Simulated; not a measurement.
LaAlGe:

```
CELL_PARAMETERS angstrom
-2.16800 2.16800 7.41400
2.16800 -2.16800 7.41400
2.16800 2.16800 -7.41400
ATOMIC_POSITIONS crystal
La 0.50000 0.00000 0.50000
La 0.75000 0.75000 0.00000
Ge 0.91600 0.41600 0.50000
Ge 0.16600 0.16600 0.00000
Al 0.08230 0.58230 0.50000
Al 0.33230 0.33230 0.00000
```

Base run:

* Program: an electronic-structure code
* Functional: r2SCAN
* Potentials or basis: built-in PAW
* Cutoff: 500 eV (not typed: the program's choice for these potentials)
* k mesh: 9 × 9 × 9
* Occupations: fermi-dirac, width 0.05 eV
* Spin: no spin polarisation

Its results: band gap on the k mesh none (metal or under the smearing width); pressure 1.0 GPa; largest force 0.084 eV/Å.

Q: The run is repeated on the same cell with these changes: functional from r2SCAN to LDA; cutoff from 500 eV (not typed: the program's choice for these potentials) to 420 eV (not typed: the program's choice for these potentials). What comes out?

A: Band gap on the k mesh none (metal or under the smearing width); pressure -3.3 GPa; largest force 0.069 eV/Å.

Caveats: the PAW data sets come from PBE, with cores solved anew for the run's functional, which leaves a small shift of forces and pressure; the density of states is complete only up to the lowest level of the last band computed; the magnetic or orbital state may not be the lowest (some runs).

Run times: of two timed runs behind this (inputs of 6 atoms), the shorter took 53 s of wall time and the longer 1.9 min, on 2 threads of Intel Xeon Platinum 8375C (Ice Lake). Launch command: `dft run input.yaml --threads 2 --pin off --max-ram 5632MiB --backend cpu --events-out ev --progress --plain --runs-dir out`. The hosts were shared with other jobs. The program was a development build.
